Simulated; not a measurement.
Sn2Pt:

```
Pt Sn
1.0
     0.00000    3.21250    3.21250
     3.21250    0.00000    3.21250
     3.21250    3.21250    0.00000
Pt Sn
1 2
Direct
  0.00000 0.00000 0.00000
  0.75000 0.75000 0.75000
  0.25000 0.25000 0.25000
```

```yaml
Program: an electronic-structure code
Task: relaxation of cell and atoms
Functional: r2SCAN
Dispersion: D4
Potentials_or_basis: built-in PAW
Cutoff: "500 eV (not typed: the program's choice for these potentials)"
k_mesh: 7 × 7 × 7
Occupations: fermi-dirac, width 0.05 eV
Spin: no spin polarisation
```

At the start: volume 22.10 Å³/atom.

Task: How do energy, volume and symmetry change on relaxing?

Result: It ends after 4 steps and the volume is 22.51 Å³/atom (+1.8 %); space group Fm-3m (No. 225, to 0.05 Å).

The path:
| step | energy change (eV) | largest force (eV/Å) | volume (Å³) |
| --- | --- | --- | --- |
| 1 | 0.0000 | 0.0000 | 66.31 |
| 2 | -0.0077 | 0.0000 | 67.60 |
| 3 | -0.0078 | 0.0000 | 67.53 |
| 4 | -0.0080 | 0.0000 | 67.53 |

Final structure:
```yaml
crystal:
  lattice:
    - [0.00000, 3.23206, 3.23206]
    - [3.23206, 0.00000, 3.23206]
    - [3.23206, 3.23206, 0.00000]
  atoms:
    - { symbol: Pt, position: [0.00000, 0.00000, 0.00000] }
    - { symbol: Sn, position: [0.75000, 0.75000, 0.75000] }
    - { symbol: Sn, position: [0.25000, 0.25000, 0.25000] }
```

Caveat: the plane-wave basis is chosen anew once the cell has moved, so the energies of steps on either side of that aren't comparable; pairwise dispersion overbinds metals, which lowers pressure and volume; the PAW data sets come from PBE, with cores solved anew for the run's functional, which leaves a small shift of forces and pressure.

Time and hardware: the r2SCAN+D4 cell relaxation behind this (3 atoms in its input) took 8.3 s (wall time) on 2 threads of Intel Xeon 6975P-C (Granite Rapids), with a peak memory of 0.65 GiB. Command: `dft run input.yaml --threads 2 --pin off --max-ram 5632MiB --backend cpu --events-out ev --progress --plain --runs-dir out`. The host was shared, and the program was a development build.
